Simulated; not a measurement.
# BaSrO₂: energy over the lattice constants a and c, part 4 of 4

Aim: map the energy of BaSrO2 (R-3m, No. 166; 4 atoms in the cell) over two coordinates, and find its wells, ridges and stiffness.

DFT PBEsol, scalar-relativistic, plane waves, PAW. The steps go on from the part before.

### Step 8. The run at (3.689 Å, 18.45 Å)

Contents of input.yaml:

```yaml
crystal:
  lattice:
    - [1.8444, 1.0648648365, 6.1511105544]
    - [-1.8444, 1.0648648365, 6.1511105544]
    - [0.0, -2.129729673, 6.1511105544]
  atoms:
    - { symbol: Ba, position: [0.0, 0.0, 0.0] }
    - { symbol: Sr, position: [0.5, 0.5, 0.5] }
    - { symbol: O, position: [0.7549841355, 0.7549841355, 0.7549841355] }
    - { symbol: O, position: [0.2450158645, 0.2450158645, 0.2450158645] }
basis:
  ecutwfc: 520.0
kpoints:
  mp_grid: { grid: [9, 9, 9] }
hamiltonian:
  xc: pbesol
scf:
  occupations: { method: gaussian, width: 0.05 }
output:
  forces: true
  stress: true
  eigenvalues: true
```

On the command line:

```sh
dft run input.yaml --threads 1 --pin off --max-ram 2048MiB --backend cpu --events-out ev --progress --plain --runs-dir out
```

Standard output (excerpt; [...] marks lines left out):

```text
[...]
SCF converged after 7 iterations
Free energy (F): -10482.116411 eV
[...]
E sigma→0 (E₀):  -10482.116411 eV
Fermi energy:    9.882934 eV
[...]
--- Forces (eV/Å), atoms counted from 1 ---
  atom   1  Ba     0.00000000     0.00000000    -0.00000000
  atom   2  Sr    -0.00000000     0.00000000    -0.00000000
  atom   3  O      0.00000000     0.00000000     0.04687937
  atom   4  O     -0.00000000    -0.00000000    -0.04687937
[...]
--- Stress (GPa, compression-positive) ---
        3.107345       0.000000      -0.000000
        0.000000       3.107345       0.000000
       -0.000000       0.000000       1.918391
  P = ⅓ Tr σ = 2.7110 GPa (27.110 kbar)
--- Band table (eV; the first three rows and the last of 85) ---
  k-point 0: bands = ["-23.5066", "-16.5896", "-7.5853", "-6.2413", "-5.2996", "-5.2996", "-4.6608", "-1.0500", "-0.9503", "-0.9503", "6.5857", "7.3653", "7.3653", "8.4789", "8.4789", "8.4866", "12.6716", "13.6075", "14.2430", "14.2430"]
[...]
```

It took 11 s on 1 thread of Arm Neoverse V1, shared host; peak memory 0.44 GiB.

Energy on the map's scale: 5 meV/atom.

### Step 9. Point (3.633 Å, 19.19 Å)

Changes to input.yaml since step 8:

```diff
@@ -2,5 +2,5 @@
   lattice:
-    - [1.8444, 1.0648648365, 6.1511105544]
-    - [-1.8444, 1.0648648365, 6.1511105544]
-    - [0.0, -2.129729673, 6.1511105544]
+    - [1.81635, 1.0486701614, 6.3971666667]
+    - [-1.81635, 1.0486701614, 6.3971666667]
+    - [0.0, -2.0973403229, 6.3971666667]
   atoms:
```

On the command line:

```sh
dft run input.yaml --threads 1 --pin off --max-ram 2048MiB --backend cpu --events-out ev --progress --plain --runs-dir out
```

Standard output (excerpt; [...] marks lines left out):

```text
Warning: RAYON_NUM_THREADS=1 ignored (pool sized by the plan → 1); use --threads N
[...]
[... 5 set-up lines as earlier in the session ...]
[...]
Crystal: 4 atoms, lattice volume = 73.110 Å³
[...]
--- Stress (GPa, compression-positive) ---
        3.804845       0.000000       0.000000
        0.000000       3.804845       0.000000
        0.000000       0.000000      -3.024046
  P = ⅓ Tr σ = 1.5285 GPa (15.285 kbar)
--- Band table (eV; the first three rows and the last of 85) ---
  k-point 0: bands = ["-23.6179", "-16.8430", "-7.6716", "-6.3270", "-5.3800", "-5.3800", "-4.7353", "-1.2177", "-1.0885", "-1.0885", "6.5451", "7.4678", "7.4678", "8.3655", "8.4400", "8.4400", "12.3934", "13.2466", "14.2414", "14.2414"]
[...]
```

Wall time 10 s (1 thread of Arm Neoverse V1, shared host); peak memory 0.44 GiB.

That is 19 meV/atom from the zero.

### Step 10. Point (3.857 Å, 19.19 Å)

Changes to input.yaml since step 9:

```diff
@@ -2,5 +2,5 @@
   lattice:
-    - [1.81635, 1.0486701614, 6.3971666667]
-    - [-1.81635, 1.0486701614, 6.3971666667]
-    - [0.0, -2.0973403229, 6.3971666667]
+    - [1.9287, 1.1135354642, 6.3971666667]
+    - [-1.9287, 1.1135354642, 6.3971666667]
+    - [0.0, -2.2270709284, 6.3971666667]
   atoms:
```

On the command line:

```sh
dft run input.yaml --threads 1 --pin off --max-ram 2048MiB --backend cpu --events-out ev --progress --plain --runs-dir out
```

Standard output (excerpt; [...] marks lines left out):

```text
[...]
SCF converged after 6 iterations
Free energy (F): -10481.958674 eV
[...]
E sigma→0 (E₀):  -10481.958674 eV
Fermi energy:    8.456963 eV
[...]
--- Forces (eV/Å), atoms counted from 1 ---
  atom   1  Ba    -0.00000000     0.00000000    -0.00000000
  atom   2  Sr    -0.00000000     0.00000000    -0.00000000
  atom   3  O      0.00000000    -0.00000000    -0.10156921
  atom   4  O     -0.00000000     0.00000000     0.10156921
[...]
--- Stress (GPa, compression-positive) ---
       -6.346071       0.000000      -0.000000
        0.000000      -6.346071       0.000000
       -0.000000       0.000000      -7.417848
  P = ⅓ Tr σ = -6.7033 GPa (-67.033 kbar)
--- Band table (eV; the first three rows and the last of 85) ---
  k-point 0: bands = ["-25.4397", "-18.3377", "-8.6843", "-7.5463", "-7.2847", "-7.2847", "-6.6000", "-3.0143", "-2.9564", "-2.9564", "5.3707", "6.1863", "6.1863", "7.0961", "7.0961", "7.0999", "10.4090", "11.9140", "12.5275", "12.5275"]
[...]
```

Wall time 12 s (1 thread of Arm Neoverse V1, shared host); peak memory 0.45 GiB.

That is 45 meV/atom from the zero.

### Step 11. Grid point (3.801 Å, 18.45 Å)

Changes to input.yaml since step 10:

```diff
@@ -2,5 +2,5 @@
   lattice:
-    - [1.9287, 1.1135354642, 6.3971666667]
-    - [-1.9287, 1.1135354642, 6.3971666667]
-    - [0.0, -2.2270709284, 6.3971666667]
+    - [1.9006, 1.0973119216, 6.1511105544]
+    - [-1.9006, 1.0973119216, 6.1511105544]
+    - [0.0, -2.1946238432, 6.1511105544]
   atoms:
```

On the command line:

```sh
dft run input.yaml --threads 1 --pin off --max-ram 2048MiB --backend cpu --events-out ev --progress --plain --runs-dir out
```

Standard output (excerpt; [...] marks lines left out):

```text
[...]
SCF converged after 6 iterations
Free energy (F): -10482.117274 eV
[...]
E sigma→0 (E₀):  -10482.117274 eV
Fermi energy:    9.201784 eV
[...]
--- Forces (eV/Å), atoms counted from 1 ---
  atom   1  Ba    -0.00000000     0.00000000     0.00000000
  atom   2  Sr     0.00000000     0.00000000     0.00000000
  atom   3  O      0.00000000    -0.00000000    -0.03399078
  atom   4  O      0.00000000     0.00000000     0.03399078
[...]
--- Stress (GPa, compression-positive) ---
       -2.769019       0.000000       0.000000
        0.000000      -2.769019      -0.000000
        0.000000      -0.000000      -1.522758
  P = ⅓ Tr σ = -2.3536 GPa (-23.536 kbar)
--- Band table (eV; the first three rows and the last of 85) ---
  k-point 0: bands = ["-24.4533", "-17.3715", "-8.0908", "-6.8776", "-6.2863", "-6.2863", "-5.6417", "-1.9913", "-1.9187", "-1.9187", "5.9812", "6.7193", "6.7193", "7.7922", "7.7922", "7.8379", "11.5790", "12.9643", "13.3322", "13.3322"]
[...]
```

It took 12 s on 1 thread of Arm Neoverse V1, shared host; peak memory 0.44 GiB.

Energy on the map's scale: 5 meV/atom.

### Step 12. Point (3.689 Å, 19.19 Å)

Changes to input.yaml since step 11:

```diff
@@ -2,5 +2,5 @@
   lattice:
-    - [1.9006, 1.0973119216, 6.1511105544]
-    - [-1.9006, 1.0973119216, 6.1511105544]
-    - [0.0, -2.1946238432, 6.1511105544]
+    - [1.8444, 1.0648648365, 6.3971666667]
+    - [-1.8444, 1.0648648365, 6.3971666667]
+    - [0.0, -2.129729673, 6.3971666667]
   atoms:
```

On the command line:

```sh
dft run input.yaml --threads 1 --pin off --max-ram 2048MiB --backend cpu --events-out ev --progress --plain --runs-dir out
```

Standard output (excerpt; [...] marks lines left out):

```text
[...]
SCF converged after 7 iterations
Free energy (F): -10482.092282 eV
[...]
E sigma→0 (E₀):  -10482.092282 eV
Fermi energy:    9.408462 eV
[...]
--- Forces (eV/Å), atoms counted from 1 ---
  atom   1  Ba     0.00000000     0.00000000     0.00000000
  atom   2  Sr    -0.00000000     0.00000000     0.00000000
  atom   3  O      0.00000000    -0.00000000    -0.00908652
  atom   4  O      0.00000000     0.00000000     0.00908652
[...]
--- Stress (GPa, compression-positive) ---
        0.779213       0.000000       0.000000
        0.000000       0.779213      -0.000000
        0.000000      -0.000000      -4.532163
  P = ⅓ Tr σ = -0.9912 GPa (-9.912 kbar)
--- Band table (eV; the first three rows and the last of 85) ---
  k-point 0: bands = ["-24.0903", "-17.2245", "-7.9295", "-6.6575", "-5.8810", "-5.8810", "-5.2317", "-1.6890", "-1.5857", "-1.5857", "6.2207", "7.1200", "7.1200", "8.0190", "8.0768", "8.0768", "11.8918", "12.8641", "13.7936", "13.7936"]
[...]
```

Run time: 12 s. Hardware: 1 thread of Arm Neoverse V1, shared host; peak memory 0.44 GiB.

Energy on the map's scale: 11 meV/atom.

### Step 13. Point (3.801 Å, 19.19 Å)

Changes to input.yaml since step 12:

```diff
@@ -2,5 +2,5 @@
   lattice:
-    - [1.8444, 1.0648648365, 6.3971666667]
-    - [-1.8444, 1.0648648365, 6.3971666667]
-    - [0.0, -2.129729673, 6.3971666667]
+    - [1.9006, 1.0973119216, 6.3971666667]
+    - [-1.9006, 1.0973119216, 6.3971666667]
+    - [0.0, -2.1946238432, 6.3971666667]
   atoms:
```

On the command line:

```sh
dft run input.yaml --threads 1 --pin off --max-ram 2048MiB --backend cpu --events-out ev --progress --plain --runs-dir out
```

Standard output (excerpt; [...] marks lines left out):

```text
[...]
SCF converged after 6 iterations
Free energy (F): -10482.038044 eV
[...]
E sigma→0 (E₀):  -10482.038044 eV
Fermi energy:    8.757213 eV
[...]
--- Forces (eV/Å), atoms counted from 1 ---
  atom   1  Ba     0.00000000     0.00000000     0.00000000
  atom   2  Sr     0.00000000    -0.00000000    -0.00000000
  atom   3  O     -0.00000000    -0.00000000    -0.07408555
  atom   4  O      0.00000000     0.00000000     0.07408555
[...]
--- Stress (GPa, compression-positive) ---
       -4.268582       0.000000      -0.000000
        0.000000      -4.268582      -0.000000
       -0.000000      -0.000000      -6.687886
  P = ⅓ Tr σ = -5.0750 GPa (-50.750 kbar)
--- Band table (eV; the first three rows and the last of 85) ---
  k-point 0: bands = ["-25.0016", "-17.9725", "-8.4344", "-7.2662", "-6.8329", "-6.8329", "-6.1656", "-2.5869", "-2.5185", "-2.5185", "5.6350", "6.4803", "6.4803", "7.3878", "7.4058", "7.4058", "10.8898", "12.2107", "12.9370", "12.9370"]
[...]
```

Run time: 12 s. Hardware: 1 thread of Arm Neoverse V1, shared host; peak memory 0.45 GiB.

On the map this point reads 25 meV/atom.

### Step 14. Energy over the grid

25 points were computed. Energies in meV/atom, from the relaxed crystal:

```tsv
lattice constant c (Å) ↓, lattice constant a (and b) (Å) →	3.633	3.689	3.745	3.801	3.857
19.93	48	46	53	69	92
19.19	19	11	13	25	45
18.45	22	5	0	5	19
17.72	57	29	14	10	17
16.98	125	83	56	42	39
```

On the same grid, band gap on the k-mesh (eV):

```tsv
lattice constant c (Å) ↓, lattice constant a (and b) (Å) →	3.633	3.689	3.745	3.801	3.857
19.93	2.42	2.50	2.56	2.60	2.64
19.19	2.47	2.54	2.61	2.67	2.70
18.45	2.39	2.50	2.58	2.63	2.66
17.72	2.23	2.35	2.47	2.55	2.59
16.98	2.04	2.18	2.31	2.42	2.51
```

### Step 15. Summary of results

This closing draws on all 4 parts. Changes of volume or cell count from the first structure of part 1.

| quantity | value |
| --- | --- |
| relaxed cell (conventional) | a = 3.745 Å, b = 3.745 Å, c = 18.453 Å, α = 90.00°, β = 90.00°, γ = 120.00° |
| space group (0.01 Å) | R-3m (No. 166) |
| volume | 18.68 Å³/atom |
| lowest point | (3.745 Å, 18.45 Å), 0 meV/atom |
| highest computed point | (3.633 Å, 16.98 Å), 125 meV/atom above the lowest |
| band gap on the k-mesh (eV) | 2.04 at (3.633 Å, 16.98 Å) to 2.70 at (3.857 Å, 19.19 Å); 2.58 at the lowest point |
| time for all points | 5 min on 1 thread, shared host |

**Reading.** The cell shrank by 5.6 % in volume on relaxing. The lowest computed point is at (3.745 Å, 18.45 Å), which is the relaxed crystal itself. The highest computed point, (3.633 Å, 16.98 Å), lies 125 meV/atom above the lowest. Round the minimum the valley is somewhat tilted: raising lattice constant a (and b) shifts the best value of lattice constant c downwards (coupling k₁₂/√(k₁₁k₂₂) about 0.5).

These are semilocal Kohn-Sham gaps, which aren't the measured quantity. Such gaps usually fall short of the measured ones.
